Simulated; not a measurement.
## ZrO2: field gradients at two levels of theory

Cell: an entry of the Crystallography Open Database (COD), its atoms then relaxed with PBE in this cell.

```cif
data_ZrO2
_symmetry_space_group_name_H-M 'Pca2_1'
_symmetry_Int_Tables_number 29
_cell_length_a 5.2600
_cell_length_b 5.0680
_cell_length_c 5.0770
_cell_angle_alpha 90.000
_cell_angle_beta 90.000
_cell_angle_gamma 90.000
loop_
_atom_site_label
_atom_site_type_symbol
_atom_site_symmetry_multiplicity
_atom_site_Wyckoff_symbol
_atom_site_fract_x
_atom_site_fract_y
_atom_site_fract_z
Zr Zr 4 a 0.9690 0.7329 0.7535
O5 O 4 a 0.6315 0.9287 0.8894
O9 O 4 a 0.7672 0.4610 0.0011
```

One atom of each set is listed.

First run. The numbers come from a DFT calculation (PBE, plane waves and PAW, scalar-relativistic, 420 eV cutoff, Γ-centred 6×6×6 k-points, Fermi–Dirac smearing 0.02 eV).

| site | V_zz (10²¹ V/m²) | η |
| --- | --- | --- |
| Zr | 4.42 | 0.82 |
| O5 | -2.53 | 0.65 |
| O9 | 2.09 | 0.23 |

Second run. The same atoms and settings, except that the functional is r2SCAN and the cutoff is 500 eV.

(1) What does the second run give?

## Answers

(1) 

```tsv
site	V_zz	η	change of V_zz
Zr	4.49	0.82	+0.07
O5	-2.62	0.66	-0.09
O9	2.22	0.22	+0.13
```

The largest change of V_zz is on O9, from 2.09 to 2.22. In per cent, |V_zz| changes by +2 on Zr, +3 to +6 on O (all sites that start above 0.5).

Without spin–orbit coupling (the program notes it for Zr) the gradients can shift by some per cent, and by up to a factor of two, as the program warns.
For the first run: At this cell the PBE pressure is 6 GPa, so with PBE the cell would grow if it were relaxed.

Cost: of two timed runs behind this (inputs of 12 atoms), the shorter needed 12 s of wall time and the longer 15 s, on 4 threads of AMD EPYC 9R45 (Zen 5). Launch command: `dft run input.yaml --threads 4 --pin off --max-ram 8192MiB --backend cpu --events-out ev --progress --plain --runs-dir out`. The hosts were shared, so the times are rough. The program was a development build.
